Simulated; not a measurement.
# NiHg: eigenvalues along the path

```
Ni Hg
1.0
     3.10170    0.00000    0.00000
     0.00000    3.10170    0.00000
     0.00000    0.00000    3.25815
Ni Hg
1 1
Direct
  0.50000 0.50000 0.50000
  0.00000 0.00000 0.00000
```

Atoms are numbered in the order listed.

Structure from Materials Project entry mp-1057320 (possibly hypothetical), not relaxed further.

Spin polarisation is left out, and whether a magnetic state lies lower isn't shown here.

These are results of DFT, PBE, all-electron LAPW, Dirac equation with spin-orbit coupling, not measurements.

Settings: a Γ-centred 11×11×10 k mesh, Fermi–Dirac smearing of 0.05 eV, basis error target 0.25 meV/atom, no spin polarisation.

Path points, in fractions of the reciprocal vectors: Γ (0.000, 0.000, 0.000), X (0.000, 0.500, 0.000), M (0.500, 0.500, 0.000), Z (0.000, 0.000, 0.500), R (0.000, 0.500, 0.500), A (0.500, 0.500, 0.500). Levels in eV from the Fermi level, one of each degenerate spinor pair; bands 41 to 73, counted from the lowest band of the run. The gap is zero.

```
# k(1/Å) point b41 b43 b45 b47 b49 b51 b53 b55 b57 b59 b61 b63 b65 b67 b69 b71 b73
0.000 Γ -9.93 -8.74 -8.66 -6.67 -6.62 -5.91 -1.45 -1.33 -0.72 -0.71 -0.53 4.60 6.32 6.95 10.24 12.92 13.50
0.203 - -9.75 -8.69 -8.62 -6.68 -6.64 -5.95 -1.45 -1.35 -0.82 -0.76 -0.60 4.62 5.65 6.98 10.66 13.09 14.42
0.405 - -9.27 -8.61 -8.44 -6.70 -6.64 -6.02 -1.52 -1.37 -1.06 -0.91 -0.71 2.86 6.21 7.90 10.94 13.00 17.02
0.608 - -8.83 -8.53 -7.93 -6.68 -6.57 -6.07 -1.67 -1.58 -1.31 -1.11 -0.80 0.91 7.59 9.30 11.15 12.82 15.44
0.810 - -8.66 -8.48 -7.40 -6.71 -6.08 -5.91 -2.71 -1.74 -1.47 -1.25 -0.87 -0.03 9.22 10.96 11.57 12.67 13.60
1.013 X -8.62 -8.47 -7.26 -6.73 -6.07 -4.87 -3.98 -1.79 -1.53 -1.30 -0.89 -0.18 10.35 11.96 12.26 12.58 12.65
1.215 - -8.54 -8.46 -7.28 -6.81 -6.18 -4.53 -3.97 -1.71 -1.44 -1.25 -0.87 -0.17 9.61 10.82 11.23 12.09 12.29
1.418 - -8.51 -8.45 -7.15 -6.92 -6.37 -3.96 -3.71 -1.49 -1.24 -1.12 -0.81 -0.16 7.24 8.53 11.40 12.29 12.33
1.621 - -8.63 -8.51 -7.00 -6.91 -6.28 -3.76 -2.76 -1.25 -1.08 -0.91 -0.73 -0.15 4.85 6.48 11.81 12.32 12.76
1.823 - -8.80 -8.53 -7.03 -6.98 -5.81 -3.32 -1.80 -1.10 -0.98 -0.74 -0.67 -0.24 2.95 4.94 12.01 12.32 12.84
2.026 M -8.87 -8.54 -7.04 -7.03 -5.61 -2.94 -1.47 -1.06 -0.69 -0.68 -0.67 -0.47 2.14 4.33 12.03 12.32 12.80
2.312 - -8.74 -8.52 -7.01 -6.95 -5.94 -3.99 -1.69 -1.21 -1.08 -0.80 -0.67 0.27 2.91 5.82 11.59 12.27 13.00
2.599 - -8.54 -8.48 -7.18 -6.85 -6.39 -5.85 -1.66 -1.30 -1.29 -1.06 -0.68 1.84 3.39 9.36 9.73 11.95 14.32
2.885 - -8.73 -8.49 -8.22 -6.76 -6.61 -6.18 -1.45 -1.39 -1.26 -1.09 -0.67 3.62 4.16 7.44 11.37 14.11 16.25
3.172 - -9.56 -8.63 -8.60 -6.68 -6.65 -5.98 -1.43 -1.37 -0.93 -0.81 -0.63 4.72 5.77 6.09 11.03 14.14 14.55
3.458 Γ -9.93 -8.74 -8.66 -6.67 -6.62 -5.91 -1.45 -1.33 -0.72 -0.71 -0.53 4.60 6.32 6.95 10.24 12.92 13.50
3.651 - -9.77 -8.72 -8.60 -6.68 -6.62 -5.93 -1.48 -1.33 -0.81 -0.75 -0.59 3.70 6.39 7.26 11.28 13.25 13.43
3.844 - -9.37 -8.68 -8.40 -6.68 -6.63 -5.96 -1.58 -1.41 -1.00 -0.89 -0.68 1.81 7.14 8.13 12.12 13.24 15.09
4.037 - -8.96 -8.63 -7.96 -6.64 -6.58 -5.98 -1.88 -1.70 -1.21 -1.06 -0.76 0.22 8.37 9.44 12.36 13.00 15.69
4.230 - -8.75 -8.59 -7.43 -6.66 -6.07 -5.98 -3.23 -1.81 -1.36 -1.20 -0.81 -0.36 9.83 11.04 12.70 12.81 14.08
4.422 Z -8.70 -8.58 -7.27 -6.66 -5.98 -5.09 -4.55 -1.85 -1.41 -1.25 -0.83 -0.44 10.83 12.51 12.74 12.99 13.30
4.625 - -8.65 -8.53 -7.31 -6.75 -6.09 -4.76 -4.52 -1.77 -1.35 -1.19 -0.81 -0.43 9.45 10.55 11.99 13.10 13.18
4.827 - -8.62 -8.45 -7.22 -6.85 -6.27 -4.52 -3.92 -1.58 -1.24 -1.04 -0.77 -0.39 6.91 8.18 12.38 13.26 13.30
5.030 - -8.62 -8.58 -7.00 -6.83 -6.24 -4.30 -2.96 -1.37 -1.16 -0.85 -0.72 -0.36 4.49 6.09 12.88 13.37 13.71
5.233 - -8.75 -8.62 -7.02 -6.83 -5.87 -3.76 -2.00 -1.29 -1.14 -0.71 -0.68 -0.39 2.61 4.50 13.06 13.45 13.72
5.435 R -8.81 -8.62 -7.04 -6.85 -5.72 -3.25 -1.75 -1.24 -0.98 -0.70 -0.66 -0.53 1.84 3.86 13.02 13.48 13.68
5.638 - -8.79 -8.55 -7.03 -6.92 -5.73 -3.21 -1.96 -1.50 -1.16 -0.57 -0.18 0.10 1.83 3.88 12.26 12.49 13.04
5.840 - -8.72 -8.46 -7.11 -6.84 -5.73 -3.09 -2.23 -1.91 -1.00 -0.56 0.81 1.26 1.82 3.95 10.27 10.58 11.57
6.043 - -8.66 -8.50 -7.29 -6.37 -5.73 -2.90 -2.42 -2.17 -0.78 -0.55 1.85 2.09 2.66 4.15 7.84 8.69 9.54
6.246 - -8.64 -8.59 -7.40 -5.86 -5.69 -2.75 -2.44 -2.32 -0.60 -0.52 2.02 3.45 4.22 4.57 5.85 7.11 7.64
6.448 A -8.67 -8.60 -7.44 -5.74 -5.59 -2.73 -2.38 -2.35 -0.57 -0.48 2.20 4.07 4.97 5.35 5.61 6.21 6.33
6.735 - -8.61 -8.58 -7.37 -5.93 -5.84 -3.02 -2.44 -2.16 -0.61 -0.60 1.64 2.89 4.39 5.21 5.61 6.60 8.77
7.021 - -8.55 -8.45 -7.13 -6.51 -6.22 -3.91 -2.48 -1.75 -0.92 -0.72 0.54 0.92 5.22 6.25 6.81 7.46 12.25
7.308 - -8.48 -8.41 -7.08 -6.85 -6.52 -4.42 -3.23 -1.48 -1.33 -0.81 -0.40 -0.10 6.85 8.04 8.68 8.88 15.42
7.594 - -8.56 -8.51 -7.32 -6.80 -6.19 -4.61 -4.36 -1.70 -1.37 -1.07 -0.80 -0.40 9.08 10.37 10.63 10.97 15.55
7.880 Z -8.70 -8.58 -7.27 -6.66 -5.98 -5.09 -4.55 -1.85 -1.41 -1.25 -0.83 -0.44 10.83 12.51 12.74 12.99 13.30
8.160 - -8.69 -8.54 -7.45 -6.74 -6.13 -5.84 -3.11 -1.74 -1.31 -1.16 -0.79 -0.30 8.47 10.67 11.67 13.07 14.52
8.440 - -8.71 -8.46 -7.70 -6.79 -6.40 -6.13 -1.87 -1.52 -1.27 -1.06 -0.69 1.00 4.84 9.76 10.98 13.21 15.67
8.720 - -8.70 -8.44 -7.62 -6.79 -6.39 -6.16 -1.74 -1.48 -1.32 -1.07 -0.70 1.58 4.08 9.85 10.80 13.19 15.63
8.999 - -8.64 -8.45 -7.39 -6.76 -6.16 -5.73 -2.65 -1.69 -1.43 -1.20 -0.84 0.02 7.61 10.76 11.27 12.98 13.74
9.279 X -8.62 -8.47 -7.26 -6.73 -6.07 -4.87 -3.98 -1.79 -1.53 -1.30 -0.89 -0.18 10.35 11.96 12.26 12.58 12.65
```

Cost: the run behind this (2 atoms in its input) took 13 min on one thread of Arm Neoverse V1. Launch command: `dft run input.yaml --threads 1 --pin off --max-ram 2048MiB --backend cpu --events-out ev --progress --plain --runs-dir out`. The host was shared, and the program was a development build.
